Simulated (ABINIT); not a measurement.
# ZnSe (Stilleite) (F-43m) in ABINIT: a series of runs, part 2 of 2

ABINIT 10.8.3 (patched build).

## (4) Band structure, PBE

run.abi

```
# Datasets: ground state, then fixed potential
ndtset 2

# Pseudopotentials
pp_dirpath "./"
pseudos "34_Se_16_1.9_2.1_pbe_n_v1.0.psp8, 30_Zn_20_1.9_2.3_pbe_n_v1.0.psp8"

# Structure
acell 3*1.0 Angstrom
rprim
     0.0000000000     2.8338000000     2.8338000000
     2.8338000000     0.0000000000     2.8338000000
     2.8338000000     2.8338000000     0.0000000000
ntypat 2
znucl 34 30
natom 2
typat 1 2
xcart
     8.0326588379     8.0326588379     8.0326588379
     0.0000000000     0.0000000000     0.0000000000

# Plane-wave basis
ecut 34.0

# Exchange and correlation
ixc 11

# Bands and occupations
occopt 3
tsmear 0.05 eV

# SCF cycle
nstep 100

# Output
iomode 3
prtwf 0
prteig 0
prtebands 0
prtden1 1

# Dataset 1
kptopt1 1
ngkpt1 8 8 8
nshiftk1 1
shiftk1 0.0 0.0 0.0
nband1 22
tolvrs1 1.0e-10

# Dataset 2: bands along G-X-W-K-G-L-U-W-L-K
iscf2 -2
getden2 1
nband2 26
nbdbuf2 2
tolwfr2 1.0e-12
kptopt2 -9
ndivsm2 8
prteig2 1
kptbounds2
     0.0000000000     0.0000000000     0.0000000000
     0.5000000000     0.0000000000     0.5000000000
     0.5000000000     0.2500000000     0.7500000000
     0.3750000000     0.3750000000     0.7500000000
     0.0000000000     0.0000000000     0.0000000000
     0.5000000000     0.5000000000     0.5000000000
     0.6250000000     0.2500000000     0.6250000000
     0.5000000000     0.2500000000     0.7500000000
     0.5000000000     0.5000000000     0.5000000000
     0.3750000000     0.3750000000     0.7500000000
```

Potentials or basis: SPMS NC PBE v1.0.

On the command line:

```console
> abinit run.abi > log 2>&1
```

run.abo:

```text
.Version 10.8.3 of ABINIT
 DATASET    1 : space group F-4 3 m (#216); Bravais cF (face-center cubic)
================================================================================
 Values of the parameters that define the memory need for DATASET  1.
     intxc =       0    ionmov =       0      iscf =       7    lmnmax =       6
     lnmax =       6     mgfft =      40  mpssoang =       3    mqgrid =    3001
     natom =       2  nloc_mem =       1    nspden =       1   nspinor =       1
    nsppol =       1      nsym =      24    n1xccc =    2501    ntypat =       2
    occopt =       3   xclevel =       2
       mpw =        2936          nfft =       64000          nkpt =          29
================================================================================
================================================================================

 DATASET    2 : space group F-4 3 m (#216); Bravais cF (face-center cubic)
================================================================================
 Values of the parameters that define the memory need for DATASET  2.
     intxc =       0    ionmov =       0      iscf =      -2    lmnmax =       6
     lnmax =       6     mgfft =      40  mpssoang =       3    mqgrid =    3001
     natom =       2  nloc_mem =       1    nspden =       1   nspinor =       1
    nsppol =       1      nsym =      24    n1xccc =    2501    ntypat =       2
    occopt =       3   xclevel =       2
       mpw =        2936          nfft =       64000          nkpt =         139
================================================================================
================================================================================

--------------------------------------------------------------------------------
------------- Echo of variables that govern the present computation ------------
--------------------------------------------------------------------------------
 -outvars: echo values of preprocessed input variables --------
            acell      1.8897261259E+00  1.8897261259E+00  1.8897261259E+00 Bohr
              amu      7.89600000E+01  6.53900000E+01
             ecut      3.40000000E+01 Hartree
[... 1688 lines left out ...]
    2     -0.00000000290847    -0.00000000290847    -0.00000000290847
 length scales=  1.889726125908  1.889726125908  1.889726125908 bohr
              =  1.000000000000  1.000000000000  1.000000000000 angstroms
 Eigenvalues (hartree) for nkpt= 139  k points:
 kpt#   1, nband= 26, wtk=  1.00000, kpt=  0.0000  0.0000  0.0000 (reduced coord)
  -4.54142   -2.85635   -2.85635   -2.85635   -1.66383   -1.66383   -1.66383   -1.66358
  -1.66358   -0.42545   -0.17825   -0.17825   -0.17825   -0.16465   -0.16465    0.06185
   0.06185    0.06185    0.10889    0.27574    0.27574    0.27574    0.42769    0.48421
   0.48421    0.54300
 kpt#   2, nband= 26, wtk=  1.00000, kpt=  0.0217  0.0000  0.0217 (reduced coord)
  -4.54142   -2.85635   -2.85635   -2.85635   -1.66383   -1.66383   -1.66383   -1.66358
  -1.66358   -0.42530   -0.17826   -0.17821   -0.17821   -0.16467   -0.16464    0.05882
   0.06131    0.06131    0.11209    0.27464    0.27655    0.27655    0.42936    0.47932
   0.48446    0.54376
 kpt#   3, nband= 26, wtk=  1.00000, kpt=  0.0435  0.0000  0.0435 (reduced coord)
  -4.54142   -2.85635   -2.85635   -2.85635   -1.66384   -1.66383   -1.66383   -1.66358
  -1.66358   -0.42484   -0.17829   -0.17811   -0.17811   -0.16471   -0.16462    0.05141
   0.05973    0.05973    0.11999    0.27147    0.27894    0.27894    0.43412    0.46768
   0.48520    0.54550
 kpt#   4, nband= 26, wtk=  1.00000, kpt=  0.0652  0.0000  0.0652 (reduced coord)
  -4.54142   -2.85635   -2.85635   -2.85635   -1.66384   -1.66383   -1.66383   -1.66358
[... 664 lines left out ...]
  -4.54142   -2.85635   -2.85635   -2.85635   -1.66384   -1.66383   -1.66383   -1.66358
  -1.66358   -0.38832   -0.17480   -0.17113   -0.16691   -0.16403   -0.15539   -0.11132
  -0.05089    0.00075    0.19839    0.28188    0.37430    0.38676    0.41816    0.49599
   0.62468    0.65511
 kpt# 138, nband= 26, wtk=  1.00000, kpt=  0.3839  0.3839  0.7321 (reduced coord)
  -4.54142   -2.85635   -2.85635   -2.85635   -1.66384   -1.66383   -1.66382   -1.66358
  -1.66358   -0.38776   -0.17488   -0.17080   -0.16713   -0.16395   -0.15509   -0.11109
  -0.05206   -0.00173    0.19600    0.27551    0.38599    0.39580    0.41287    0.49877
   0.62909    0.67487
 kpt# 139, nband= 26, wtk=  1.00000, kpt=  0.3750  0.3750  0.7500 (reduced coord)
  -4.54142   -2.85635   -2.85635   -2.85635   -1.66384   -1.66383   -1.66382   -1.66358
  -1.66358   -0.38741   -0.17499   -0.17055   -0.16739   -0.16385   -0.15499   -0.11120
  -0.05132   -0.00384    0.19387    0.26784    0.39455    0.40311    0.41322    0.50430
   0.62726    0.68956

== END DATASET(S) ==============================================================
================================================================================

 -outvars: echo values of variables after computation  --------
            acell      1.8897261259E+00  1.8897261259E+00  1.8897261259E+00 Bohr
           etotal1    -3.1210817798E+02
            fcart1     5.1488593545E-26  5.1488593545E-26 -1.5446578064E-25
                      -5.1488593545E-26 -5.1488593545E-26  1.5446578064E-25
            rprim      0.0000000000E+00  2.8338000000E+00  2.8338000000E+00
                       2.8338000000E+00  0.0000000000E+00  2.8338000000E+00
                       2.8338000000E+00  2.8338000000E+00  0.0000000000E+00
           strten1    -7.6394212239E-05 -7.6394212239E-05 -7.6394212239E-05
                       0.0000000000E+00  0.0000000000E+00  0.0000000000E+00
           xangst      4.2506999971E+00  4.2506999971E+00  4.2506999971E+00
                      -2.9084696216E-09 -2.9084698576E-09 -2.9084696216E-09
             xred      7.4999999949E-01  7.4999999949E-01  7.4999999949E-01
                      -5.1317486371E-10 -5.1317478045E-10 -5.1317486371E-10
 Calculation completed.
```

Results:

| Item | Value |
| --- | --- |
| Free energy | -8492.8962 eV |
| Pressure | 2.2 GPa |
| Band gap on the k mesh | 1.28 eV, direct |
| Band gap along the path | 1.28 eV, direct |
| Valence electrons inside the program's atomic spheres | Se 13.27; Zn 18.11 |

Levels at the corners of the path, in eV from the valence-band top:
```csv
point,band 15,band 16,band 17,band 18,band 19,band 20,band 21,band 22
Γ,-6.16,0.00,0.00,0.00,1.28,5.82,5.82,5.82
X,-5.99,-4.74,-2.18,-2.18,2.99,3.47,10.73,11.26
W,-5.87,-4.68,-2.76,-2.66,5.49,5.56,6.97,7.72
K,-5.90,-4.71,-3.08,-1.79,3.59,5.61,9.05,9.29
Γ,-6.16,0.00,0.00,0.00,1.28,5.82,5.82,5.82
L,-6.01,-5.22,-0.87,-0.87,2.54,6.40,6.40,8.58
U,-5.90,-4.71,-3.08,-1.79,3.59,5.61,9.05,9.29
W,-5.87,-4.68,-2.76,-2.66,5.49,5.56,6.97,7.72
L,-6.01,-5.22,-0.87,-0.87,2.54,6.40,6.40,8.58
K,-5.90,-4.71,-3.08,-1.79,3.59,5.61,9.05,9.29
```

## (5) Equation of state, RPBE

run.abi

```
# Datasets: one volume each
ndtset 7
getwfk -1
scalecart1 3*0.9795861087
scalecart2 3*0.9864848297
scalecart3 3*0.9932883884
scalecart4 3*1.0000000000
scalecart5 3*1.0066227096
scalecart6 3*1.0131594038
scalecart7 3*1.0196128224

# Pseudopotentials
pp_dirpath "./"
pseudos "Se.GGA_PBE-JTH.xml, Zn.GGA_PBE-JTH.xml"

# Structure
acell 3*1.0
rprim
     0.0000000000     5.3551058920     5.3551058920
     5.3551058920     0.0000000000     5.3551058920
     5.3551058920     5.3551058920     0.0000000000
ntypat 2
znucl 34 30
natom 2
typat 1 2
xred
     0.7500000000     0.7500000000     0.7500000000
     0.0000000000     0.0000000000     0.0000000000

# Plane-wave basis
ecut 544.227725 eV
pawecutdg 40.0

# k points
kptopt 1
ngkpt 8 8 8
nshiftk 1
shiftk 0.0 0.0 0.0

# Exchange and correlation
ixc 15

# Bands and occupations
nband 13
occopt 3
tsmear 0.00183747

# SCF cycle
nstep 100
tolvrs 1.0e-9

# Output
iomode 3
prtwf 1
prtden 0
prteig 0
prtebands 0
```

Potentials or basis: JTH PAW PBE v2.0.

On the command line:

```console
> abinit run.abi > log 2>&1
```

run.abo:

```text
.Version 10.8.3 of ABINIT
 DATASET    1 : space group F-4 3 m (#216); Bravais cF (face-center cubic)
================================================================================
 Values of the parameters that define the memory need for DATASET  1.
     intxc =       0    ionmov =       0      iscf =      17    lmnmax =      18
     lnmax =       6     mgfft =      30  mpssoang =       3    mqgrid =    3001
     natom =       2  nloc_mem =       2    nspden =       1   nspinor =       1
    nsppol =       1      nsym =      24    n1xccc =       1    ntypat =       2
    occopt =       3   xclevel =       2
       mpw =        1249          nfft =       27000          nkpt =          29
 PAW method is used; the additional fine FFT grid is defined by:
   mgfftf=        45    nfftf =     91125
================================================================================
================================================================================
[... 71 lines left out ...]
 DATASET    7 : space group F-4 3 m (#216); Bravais cF (face-center cubic)
================================================================================
 Values of the parameters that define the memory need for DATASET  7.
     intxc =       0    ionmov =       0      iscf =      17    lmnmax =      18
     lnmax =       6     mgfft =      32  mpssoang =       3    mqgrid =    3001
     natom =       2  nloc_mem =       2    nspden =       1   nspinor =       1
    nsppol =       1      nsym =      24    n1xccc =       1    ntypat =       2
    occopt =       3   xclevel =       2
       mpw =        1405          nfft =       32768          nkpt =          29
 PAW method is used; the additional fine FFT grid is defined by:
   mgfftf=        45    nfftf =     91125
================================================================================
================================================================================

--------------------------------------------------------------------------------
------------- Echo of variables that govern the present computation ------------
--------------------------------------------------------------------------------
 -outvars: echo values of preprocessed input variables --------
            acell      1.0000000000E+00  1.0000000000E+00  1.0000000000E+00 Bohr
              amu      7.89600000E+01  6.53900000E+01
             ecut      2.00000000E+01 Hartree
           getwfk          -1
              ixc          15
[... 147 lines left out ...]
 basis_size (lnmax)=  6 (lmn_size= 18), orbitals=   0   0   1   1   2   2
 Spheres core radius: rc_sph= 2.30769763
 Shapefunction is SIN type: shapef(r)=[sin(pi*r/rshp)/(pi*r/rshp)]**2
 Radius for shape functions =  1.80965103
 Compensation charge density is not taken into account in XC energy/potential

   7.09926356E+02                                ecore*ucvol(ha*bohr**3)
--------------------------------------------------------------------------------

[... 1345 lines left out ...]
-Cartesian components of stress tensor (GPa)         [Pressure=  4.1798E-01 GPa]
- sigma(1 1)= -4.17976841E-01  sigma(3 2)=  0.00000000E+00
- sigma(2 2)= -4.17976841E-01  sigma(3 1)=  0.00000000E+00
- sigma(3 3)= -4.17976841E-01  sigma(2 1)=  0.00000000E+00

== END DATASET(S) ==============================================================
================================================================================

 -outvars: echo values of variables after computation  --------
            acell      1.0000000000E+00  1.0000000000E+00  1.0000000000E+00 Bohr
           etotal1    -7.3841012216E+01
           etotal2    -7.3842753578E+01
           etotal3    -7.3844139823E+01
           etotal4    -7.3845201986E+01
           etotal5    -7.3845978521E+01
           etotal6    -7.3846481898E+01
           etotal7    -7.3846748364E+01
            fcart1     4.4913459438E-29 -1.9248625474E-29 -6.4162084912E-30
                      -4.4913459438E-29  1.9248625474E-29  6.4162084912E-30
            fcart2    -0.0000000000E+00 -0.0000000000E+00 -0.0000000000E+00
                      -0.0000000000E+00 -0.0000000000E+00 -0.0000000000E+00
            fcart3     3.1638488791E-29 -1.5819244395E-29 -1.8983093275E-29
                      -3.1638488791E-29  1.5819244395E-29  1.8983093275E-29
            fcart4     7.8565358856E-31  7.8565358856E-31 -2.3569607657E-30
                      -7.8565358856E-31 -7.8565358856E-31  2.3569607657E-30
            fcart5    -0.0000000000E+00 -0.0000000000E+00 -0.0000000000E+00
                      -0.0000000000E+00 -0.0000000000E+00 -0.0000000000E+00
[... 38 lines left out ...]
                       0.0000000000E+00  0.0000000000E+00  0.0000000000E+00
           xangst1     4.1639266695E+00  4.1639266695E+00  4.1639266695E+00
                       0.0000000000E+00  0.0000000000E+00  0.0000000000E+00
           xangst2     4.1932510628E+00  4.1932510628E+00  4.1932510628E+00
                       0.0000000000E+00  0.0000000000E+00  0.0000000000E+00
           xangst3     4.2221709497E+00  4.2221709497E+00  4.2221709497E+00
                       0.0000000000E+00  0.0000000000E+00  0.0000000000E+00
           xangst4     4.2506999971E+00  4.2506999971E+00  4.2506999971E+00
                       0.0000000000E+00  0.0000000000E+00  0.0000000000E+00
           xangst5     4.2788511488E+00  4.2788511488E+00  4.2788511488E+00
                       0.0000000000E+00  0.0000000000E+00  0.0000000000E+00
           xangst6     4.3066366748E+00  4.3066366748E+00  4.3066366748E+00
                       0.0000000000E+00  0.0000000000E+00  0.0000000000E+00
           xangst7     4.3340682213E+00  4.3340682213E+00  4.3340682213E+00
                       0.0000000000E+00  0.0000000000E+00  0.0000000000E+00
             xred      7.5000000000E-01  7.5000000000E-01  7.5000000000E-01
                       0.0000000000E+00  0.0000000000E+00  0.0000000000E+00
 Calculation completed.
```

What came out:

```yaml
Equilibrium_volume: "24.45 Å³/atom (rough: see the caveat)"
Bulk_modulus: 53 GPa (rough)
```

Energy against volume, from the lowest point:
```tsv
volume (Å³/atom)	energy (meV/atom)
21.391	78.04
21.846	54.35
22.301	35.49
22.757	21.04
23.212	10.47
23.667	3.63
24.122	0.00
```

Caveat: the cutoff is too short for stress, so the log's stress isn't used; pressures at fixed basis lie under the slope of the energies; the minimum lies near or beyond the end of the volumes run; the PAW data sets were made with another functional, which shifts forces and pressure a little.

## (6) Summary

```csv
task,level,potentials or basis,cutoff (eV),fine-grid cutoff,gap on the mesh (eV)
band structure,SOGGA,JTH PAW PBE v2.0,544,1088.46 eV,1.18
band structure,AM05,JTH PAW PBE v2.0,544,1088.46 eV,1.27
band structure,PBE,SPMS NC PBE v1.0,925,-,1.28
equation of state,RPBE,JTH PAW PBE v2.0,544,1088.46 eV,-
```

Alike in all rows: no spin polarisation; cell as given; k mesh 8 × 8 × 8; smearing fermi-dirac 0.05 eV.

Caveats: the PAW data sets were made with another functional, which shifts forces and pressure a little (some runs); pressures at fixed basis lie under the slope of the energies (some runs); the minimum lies near or beyond the end of the volumes run (some runs).

Absolute energies hang on the potentials; compare differences alone.

## (7) Comparison with measurements

Step 2. Against the measured gap of ZnSe, 2.695 eV (an exciton energy, a little under the gap; 300 K; “Alloy Disordering Effects on the Thermal Conductivity and Energy Gap Temperature Dependence of Cd1−xZnxSe Ternary Crystals Grown by the Bridgman Method”, 2023, pmc:10253836), the calculated 1.18 eV is off by -1.52 eV. So large a miss can be the level of theory's own, or it may mean another phase, state or a wrong row. Spin-orbit coupling on Se is left out. The value is that of SOGGA, without temperature or zero-point motion.

Step 3. Measured gap of ZnSe: 2.695 eV (an exciton energy, a little under the gap; 300 K; “Alloy Disordering Effects on the Thermal Conductivity and Energy Gap Temperature Dependence of Cd1−xZnxSe Ternary Crystals Grown by the Bridgman Method”, 2023, pmc:10253836). This calculation gives 1.27 eV (-1.42 eV). So large a miss can be the level of theory's own, or it may mean another phase, state or a wrong row. Spin-orbit coupling on Se is left out. The value is that of AM05, without temperature or zero-point motion. Semilocal functionals fall short of measured gaps as a rule.

Step 4. Measured gap of ZnSe: 2.695 eV (an exciton energy, a little under the gap; 300 K; “Alloy Disordering Effects on the Thermal Conductivity and Energy Gap Temperature Dependence of Cd1−xZnxSe Ternary Crystals Grown by the Bridgman Method”, 2023, pmc:10253836). This calculation gives 1.28 eV (-1.42 eV). So large a miss can be the level of theory's own, or it may mean another phase, state or a wrong row. Spin-orbit coupling on Se is left out. The value is that of PBE, without temperature or zero-point motion. Semilocal functionals fall short of measured gaps as a rule.
